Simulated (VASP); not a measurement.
Here is a VASP 6.6.1 calculation.

Contents of POSCAR:

```
GaS                                     
1.0
    3.5891713201      0.0000000000      0.0000000000
   -1.7945856600      3.1083135391      0.0000000000
    0.0000000000      0.0000000000     22.6500000000
  S               Ga            
     2     2
Direct
     0.3333333300000021    0.6666666699999979    0.3975435695503009
     0.3333333300000021    0.6666666699999979    0.6024564304496991
     0.6666666699999979    0.3333333300000021    0.4458841951953119
     0.6666666699999979    0.3333333300000021    0.5541158048046881
```

Contents of INCAR.step1:

```
PREC     = Accurate       # precision mode
ENCUT    = 520            # plane-wave cutoff, eV
EDIFF    = 1E-5           # SCF threshold, eV
ISMEAR   = 0              # smearing method
SIGMA    = 0.03           # smearing width, eV
LREAL    = False          # projectors in reciprocal space
LASPH    = True           # aspherical terms in the spheres
NELM     = 80             # most SCF steps
ALGO     = Normal         # electronic algorithm
ISIF     = 2              # what is computed and relaxed
LWAVE    = True           # write WAVECAR
LCHARG   = False          # write CHGCAR
LDIPOL   = True         
IDIPOL   = 3            
DIPOL    = 0.5 0.5 0.500
NBANDS   = 27             # bands
LVHAR    = True         
LVACPOTAV= True         
KPAR     = 4            
GGA      = PE             # functional
```

Contents of INCAR.step2:

```
PREC     = Accurate       # precision mode
ENCUT    = 520            # plane-wave cutoff, eV
EDIFF    = 1E-6           # SCF threshold, eV
ISMEAR   = 0              # smearing method
SIGMA    = 0.03           # smearing width, eV
LREAL    = False          # projectors in reciprocal space
LASPH    = True           # aspherical terms in the spheres
NELM     = 80             # most SCF steps
ALGO     = Normal         # electronic algorithm
ISIF     = 2              # what is computed and relaxed
LWAVE    = False          # write WAVECAR
LCHARG   = False          # write CHGCAR
LDIPOL   = True         
IDIPOL   = 3            
DIPOL    = 0.5 0.5 0.500
GGA      = PE             # functional
LHFCALC  = True           # exact exchange
HFSCREEN = 0.2            # screening, 1/A
PRECFOCK = Fast         
NBANDS   = 27             # bands
LVHAR    = True         
LVACPOTAV= True         
KPAR     = 4            
ISTART   = 1
```

KPOINTS

```
Automatic mesh
0
Gamma
  9 9 1
```

Contents of KPOINTS_OPT:

```
explicit points
3
Reciprocal
 0.0000000000  0.0000000000  0.0000000000 1
 0.5000000000  0.0000000000  0.0000000000 1
 0.3333333300  0.3333333300  0.0000000000 1
```

Potentials or basis: VASP PAW PBE potentials, release 64 (S, Ga_d).

Command:

```bash
$ cat potpaw_PBE.64/S/POTCAR potpaw_PBE.64/Ga_d/POTCAR > POTCAR
$ cp INCAR.step1 INCAR
$ mpirun -np 4 vasp_std > vasp.out
$ cp INCAR.step2 INCAR
$ mpirun -np 4 vasp_std > vasp.out
```

What does it give for the ionisation potential of the upper face?

6.83 eV.

What does it give for the band gap along the path?

3.44 eV, indirect (least direct gap 3.79 eV).

Forces on the atoms (eV/Å):
```
S    0.000  0.000  0.237
S    0.000  0.000 -0.237
Ga   0.000  0.000 -0.283
Ga   0.000  0.000  0.283
```

Caveat: the PAW data sets were made with another functional, which shifts forces and pressure a little.

The HSE06 band structure behind this (4 atoms in its input) took 30 min of wall time on 4 MPI ranks of Intel Xeon Platinum 8488C (Sapphire Rapids). The host was shared, so the time is rough.
